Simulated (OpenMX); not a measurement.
# V (Im-3m) in OpenMX: notebook

The runs below take V through single point, with PBE.

All numbers are computed with OpenMX 3.8.5; they aren't measurements. Logs are shortened: lines on timing, memory, paths and dates and some standing lists are left out, and cuts for length are marked.

## 1. The structure

It takes space group Im-3m (No. 229, cubic). The conventional cell has a = 2.902 Å, b = 2.902 Å, c = 2.902 Å, α = 90.00°, β = 90.00°, γ = 90.00°. Around V (site symmetry m-3m) lie 8 V at 2.51 Å.

## 2. Single point, PBE, collinear spin, ferromagnetic start

V.dat

```
System.CurrrentDirectory             ./
System.Name                          V
DATA.PATH                            ./DFT_DATA13
level.of.stdout                      1
level.of.fileout                     0
Species.Number                       1
<Definition.of.Atomic.Species
  V   V6.0-s3p2d2            V_PBE13
Definition.of.Atomic.Species>

Atoms.Number                         1
Atoms.SpeciesAndCoordinates.Unit     FRAC
<Atoms.SpeciesAndCoordinates
    1  V     0.0000000000    0.0000000000    0.0000000000   7.500  5.500
Atoms.SpeciesAndCoordinates>

Atoms.UnitVectors.Unit               Ang
<Atoms.UnitVectors
    -1.4511773321    1.4511773321    1.4511773321
     1.4511773321   -1.4511773321    1.4511773321
     1.4511773321    1.4511773321   -1.4511773321
Atoms.UnitVectors>

scf.XcType                           GGA-PBE
scf.SpinPolarization                 on
scf.ElectronicTemperature            580.226
scf.energycutoff                     400.0
scf.maxIter                          160
scf.EigenvalueSolver                 band
scf.Kgrid                            9 9 9
scf.Mixing.Type                      rmm-diisk
scf.Init.Mixing.Weight               0.01
scf.Min.Mixing.Weight                0.001
scf.Max.Mixing.Weight                0.2
scf.Mixing.History                   40
scf.Mixing.StartPulay                15
scf.criterion                        1.0e-8
scf.stress.tensor                    on
MD.Type                              nomd
```

Potentials or basis: OpenMX 2013 PBE set, V6.0-s3p2d2, grid cutoff 400 Ry.

Run with:

```sh
$ openmx V.dat -nt 1 > V.std
```

V.out:

```text
Required cutoff energy (Ryd) for 3D-grids = 400.0000
      Used cutoff energy (Ryd) for 3D-grids = 410.1202, 410.1202, 410.1202
  Num. of grids of a-, b-, and c-axes = 25, 25, 25

  Num.Grid1.    25
  Num.Grid2.    25
  Num.Grid3.    25

  Cell_Volume =     82.493163107881 (Bohr^3)
  GridVol     =      0.005279562439 (Bohr^3)
  Cell vectors (bohr) of the grid cell (gtv)
    gtv_a = -0.109693100740,  0.109693100740,  0.109693100740
    gtv_b =  0.109693100740, -0.109693100740,  0.109693100740
    gtv_c =  0.109693100740,  0.109693100740, -0.109693100740
    |gtv_a| =  0.189994023722
    |gtv_b| =  0.189994023722
    |gtv_c| =  0.189994023722

***********************************************************

***********************************************************
                  SCF history at MD= 1
***********************************************************

   SCF=   1  NormRD=  1.000000000000  Uele= -16.037100990406
   SCF=   2  NormRD=  3.205801109200  Uele= -16.043102202630
   SCF=   3  NormRD=  3.203069745618  Uele= -16.043664863929
   SCF=   4  NormRD=  2.645345626699  Uele= -16.155945903302
   SCF=   5  NormRD=  2.224588763668  Uele= -16.220382918653
   SCF=   6  NormRD=  1.910132609868  Uele= -16.259720353022
   SCF=   7  NormRD=  1.650748706860  Uele= -16.285201932916
   SCF=   8  NormRD=  1.425999147315  Uele= -16.302386496161
   SCF=   9  NormRD=  1.240243265315  Uele= -16.314097090945
   SCF=  10  NormRD=  1.089705167898  Uele= -16.322159800728
[... 16 lines left out ...]
   SCF=  27  NormRD=  0.001253296559  Uele= -16.312583743704
   SCF=  28  NormRD=  0.000390583933  Uele= -16.312479958320
   SCF=  29  NormRD=  0.000088671863  Uele= -16.312461883911
   SCF=  30  NormRD=  0.000015226004  Uele= -16.312487608135
   SCF=  31  NormRD=  0.000012203988  Uele= -16.312492550175
   SCF=  32  NormRD=  0.000003408133  Uele= -16.312493709194
   SCF=  33  NormRD=  0.000001701999  Uele= -16.312493606922
   SCF=  34  NormRD=  0.000000732313  Uele= -16.312493444541
   SCF=  35  NormRD=  0.000000048043  Uele= -16.312493211089
   SCF=  36  NormRD=  0.000000027558  Uele= -16.312493208977

***********************************************************
        Total energy (Hartree) at MD = 1
***********************************************************

  Uele.        -16.312493208977

  Ukin.         31.538580437314
  UH0.        -933.517911641645
  UH1.           0.002063947970
  Una.         -34.995936086426
  Unl.          -1.049036612869
  Uxc0.         -4.904709553119
  Uxc1.         -4.904709556662
  Ucore.       875.499519992077
  Uhub.          0.000000000000
  Ucs.           0.000000000000
  Uzs.           0.000000000000
  Uzo.           0.000000000000
  Uef.           0.000000000000
  UvdW           0.000000000000
  Utot.        -72.332139073361

  Note:
[... 19 lines left out ...]
  (see also PRB 72, 045121(2005) for the energy contributions)

  Chemical potential (Hartree)      -0.238578124410

***********************************************************
           Eigenvalues (Hartree) of SCF KS-eq.
***********************************************************

   Chemical Potential (Hatree) =  -0.23857812440973
   Number of States            =  12.99999999999995
   Eigenvalues
              Up-spin           Down-spin

   kloop=0
   k1=  -0.44444 k2=  -0.44445 k3=  -0.44444

    1   -2.56056614625147  -2.56056614397708
    2   -1.61872937631845  -1.61872937389559
    3   -1.61872923280353  -1.61872923038067
    4   -1.61155216596103  -1.61155216362646
    5   -0.35315024996790  -0.35315024752387
    6   -0.35315017719653  -0.35315017475249
    7   -0.15415870540133  -0.15415870235056
    8   -0.09935116116660  -0.09935115815503
    9   -0.09935025668557  -0.09935025367408
   10    0.17263847645047   0.17263847980606
   11    0.17264088874789   0.17264089210353
   12    0.20960574166105   0.20960574510666
   13    0.54035564408893   0.54035564671261
   [... 6 higher levels ...]

   kloop=1
   k1=  -0.44444 k2=  -0.44445 k3=  -0.33333

    1   -2.56258622470952  -2.56258622243116
    2   -1.62386356304906  -1.62386356062013
    3   -1.61559847404392  -1.61559847163070
    4   -1.60383436876862  -1.60383436645413
    5   -0.33117436386858  -0.33117436134873
    6   -0.31798971472737  -0.31798971222471
    7   -0.22211127820078  -0.22211127505138
    8   -0.14330205015164  -0.14330204714521
    9   -0.09377363675368  -0.09377363380067
   10    0.09699632455530   0.09699632754272
   11    0.18007507095236   0.18007507404259
   12    0.27646934301761   0.27646934634391
   13    0.65182264566436   0.65182264842449
   [... 6 higher levels ...]

   [... 362 further k-points ...]

   kloop=364
   k1=   0.00000 k2=  -0.00000 k3=   0.00000

    1   -2.57779379425944  -2.57779379195312
    2   -1.58842176991991  -1.58842176756932
    3   -1.58842173514560  -1.58842173279503
    4   -1.58826785698889  -1.58826785471075
    5   -0.49147483650783  -0.49147483304970
    6   -0.22668933063113  -0.22668932746909
    7   -0.22582727171209  -0.22582726843071
    8   -0.22582724615665  -0.22582724287516
    9   -0.14343294957940  -0.14343294780582
   10   -0.14343293346192  -0.14343293168834
   11    1.49499525501201   1.49499525878358
   12    1.49577846709696   1.49577847097563
   13    1.49577849081194   1.49577849469068
   [... 6 higher levels ...]

***********************************************************
                   Mulliken populations
***********************************************************

  Total spin moment (muB)   0.000000063

                    Up spin      Down spin     Sum           Diff
      1    V      6.500000032  6.499999968  13.000000000   0.000000063

 Sum of MulP: up   =     6.50000 down          =     6.50000
              total=    13.00000 ideal(neutral)=    13.00000

  Decomposed Mulliken populations

    1    V          Up spin      Down spin     Sum           Diff
            multiple
  s           0    0.994153680  0.994153680   1.988307360   0.000000000
   sum over m      0.994153680  0.994153680   1.988307360   0.000000000
  s           1    0.280198698  0.280198697   0.560397396   0.000000001
   sum over m      0.280198698  0.280198697   0.560397396   0.000000001
  s           2    0.011526393  0.011526393   0.023052786  -0.000000000
   sum over m      0.011526393  0.011526393   0.023052786  -0.000000000
   sum over m+mul  1.285878771  1.285878770   2.571757542   0.000000001
  px          0    0.986265934  0.986265933   1.972531867   0.000000000
  py          0    0.986265932  0.986265932   1.972531864   0.000000000
  pz          0    0.986265898  0.986265898   1.972531797   0.000000000
   sum over m      2.958797764  2.958797764   5.917595528   0.000000000
  px          1    0.114593909  0.114593907   0.229187816   0.000000002
  py          1    0.114593924  0.114593922   0.229187845   0.000000002
  pz          1    0.114593884  0.114593882   0.229187765   0.000000002
   sum over m      0.343781717  0.343781710   0.687563426   0.000000007
   sum over m+mul  3.302579481  3.302579473   6.605158954   0.000000007
  d3z^2-r^2   0    0.349599436  0.349599434   0.699198870   0.000000002
  dx^2-y^2    0    0.349599543  0.349599541   0.699199083   0.000000002
  dxy         0    0.413456758  0.413456742   0.826913500   0.000000017
  dxz         0    0.413456959  0.413456942   0.826913901   0.000000017
  dyz         0    0.413456781  0.413456765   0.826913546   0.000000017
   sum over m      1.939569477  1.939569423   3.879138900   0.000000054
  d3z^2-r^2   1   -0.008170170 -0.008170170  -0.016340341   0.000000000
  dx^2-y^2    1   -0.008170230 -0.008170231  -0.016340461   0.000000000
  dxy         1   -0.003895762 -0.003895762  -0.007791523   0.000000000
  dxz         1   -0.003895766 -0.003895766  -0.007791532   0.000000000
  dyz         1   -0.003895769 -0.003895770  -0.007791539   0.000000000
   sum over m     -0.028027697 -0.028027699  -0.056055396   0.000000001
   sum over m+mul  1.911541779  1.911541724   3.823083504   0.000000055

***********************************************************
       xyz-coordinates (Ang) and forces (Hartree/Bohr)
***********************************************************

<coordinates.forces
  1
    1     V     0.00000   0.00000   0.00000   0.000000000000  0.000000000000  0.000000000000
coordinates.forces>

***********************************************************
       Fractional coordinates of the final structure
***********************************************************

     1      V     0.00000000000000   0.00000000000000   0.00000000000000
```

Wall time 78 s (1 thread of Arm Neoverse V1, shared host); peak memory 0.36 GiB.

What came out:

```yaml
Free_energy: -1968.2700 eV
Pressure: 22.6 GPa
Band_gap_on_the_k_mesh: none (metal or under the smearing width)
Net_moment: 0.00 μB per cell
```

Levels at points of the mesh, in eV from the Fermi level:
Spin up:
| k point | band 4 | band 5 | band 6 | band 7 | band 8 | band 9 |
| --- | --- | --- | --- | --- | --- | --- |
| (0.00, 0.00, 0.00) | -36.73 | -6.88 | 0.32 | 0.35 | 0.35 | 2.59 |
Spin down:
```csv
k point,band 3,band 4,band 5,band 6,band 7,band 8,band 9,band 10
"(0.00, 0.00, 0.00)",-36.73,-36.73,-6.88,0.32,0.35,0.35,2.59,2.59
```

Caveat: the basis of atomic orbitals isn't converged, which shifts pressures, moduli and gaps.

## 3. Single point, PBE, collinear spin, ferromagnetic start

This run uses another cell than the first one, of 12.78 Å³/atom, 1.045 times its volume.

Edit V.dat of step 2 so:

```diff
@@ -18,5 +18,5 @@
 <Atoms.UnitVectors
-    -1.4511773321    1.4511773321    1.4511773321
-     1.4511773321   -1.4511773321    1.4511773321
-     1.4511773321    1.4511773321   -1.4511773321
+    -1.4728398890    1.4728398890    1.4728398890
+     1.4728398890   -1.4728398890    1.4728398890
+     1.4728398890    1.4728398890   -1.4728398890
 Atoms.UnitVectors>
```

Potentials or basis: OpenMX 2013 PBE set, V6.0-s3p2d2, grid cutoff 400 Ry.

Run with:

```sh
$ openmx V.dat -nt 1 > V.std
```

V.out:

```text
Required cutoff energy (Ryd) for 3D-grids = 400.0000
      Used cutoff energy (Ryd) for 3D-grids = 398.1448, 398.1448, 398.1448
  Num. of grids of a-, b-, and c-axes = 25, 25, 25

  Num.Grid1.    25
  Num.Grid2.    25
  Num.Grid3.    25

  Cell_Volume =     86.242852344311 (Bohr^3)
  GridVol     =      0.005519542550 (Bohr^3)
  Cell vectors (bohr) of the grid cell (gtv)
    gtv_a = -0.111330552610,  0.111330552610,  0.111330552610
    gtv_b =  0.111330552610, -0.111330552610,  0.111330552610
    gtv_c =  0.111330552610,  0.111330552610, -0.111330552610
    |gtv_a| =  0.192830173556
    |gtv_b| =  0.192830173556
    |gtv_c| =  0.192830173556

***********************************************************

[... 185 lines left out ...]
   sum over m      2.959507559  2.959507560   5.919015119  -0.000000001
  px          1    0.119307861  0.119307838   0.238615699   0.000000023
  py          1    0.119307870  0.119307848   0.238615718   0.000000023
  pz          1    0.119307808  0.119307785   0.238615593   0.000000023
   sum over m      0.357923539  0.357923471   0.715847010   0.000000069
   sum over m+mul  3.317431098  3.317431030   6.634862129   0.000000068
  d3z^2-r^2   0    0.346120896  0.346120879   0.692241775   0.000000018
  dx^2-y^2    0    0.346120950  0.346120932   0.692241882   0.000000018
  dxy         0    0.410203726  0.410203598   0.820407324   0.000000127
  dxz         0    0.410203887  0.410203760   0.820407647   0.000000127
  dyz         0    0.410203752  0.410203624   0.820407376   0.000000127
   sum over m      1.922853211  1.922852794   3.845706005   0.000000418
  d3z^2-r^2   1   -0.008634659 -0.008634659  -0.017269319   0.000000000
  dx^2-y^2    1   -0.008634671 -0.008634671  -0.017269342   0.000000000
  dxy         1   -0.004148508 -0.004148510  -0.008297018   0.000000002
  dxz         1   -0.004148524 -0.004148526  -0.008297050   0.000000002
  dyz         1   -0.004148526 -0.004148528  -0.008297053   0.000000002
   sum over m     -0.029714888 -0.029714895  -0.059429783   0.000000007
   sum over m+mul  1.893138323  1.893137899   3.786276222   0.000000424

***********************************************************
       xyz-coordinates (Ang) and forces (Hartree/Bohr)
***********************************************************

<coordinates.forces
  1
    1     V     0.00000   0.00000   0.00000  -0.000000000000  0.000000000000  0.000000000000
coordinates.forces>

***********************************************************
       Fractional coordinates of the final structure
***********************************************************

     1      V     0.00000000000000   0.00000000000000   0.00000000000000
```

Wall time 78 s (1 thread of Arm Neoverse V1, shared host); peak memory 0.33 GiB.

Results:

| Property | Result |
| --- | --- |
| Free energy | -1968.3278 eV |
| Pressure | 11.5 GPa |
| Band gap on the k mesh | none (metal or under the smearing width) |
| Net moment | 0.00 μB per cell |

Levels at points of the mesh, in eV from the Fermi level:
Spin up:
| k point | band 3 | band 4 | band 5 | band 6 | band 7 | band 8 | band 9 | band 10 |
| --- | --- | --- | --- | --- | --- | --- | --- | --- |
| (0.00, 0.00, 0.00) | -36.88 | -36.87 | -6.78 | 0.32 | 0.35 | 0.35 | 2.46 | 2.46 |
Spin down:
```
           k point  band 3  band 4  band 5  band 6  band 7  band 8  band 9  band 10
(0.00, 0.00, 0.00)  -36.88  -36.87   -6.78    0.32    0.35    0.35    2.46     2.46
```

Caveat: the basis of atomic orbitals isn't converged, which shifts pressures, moduli and gaps.
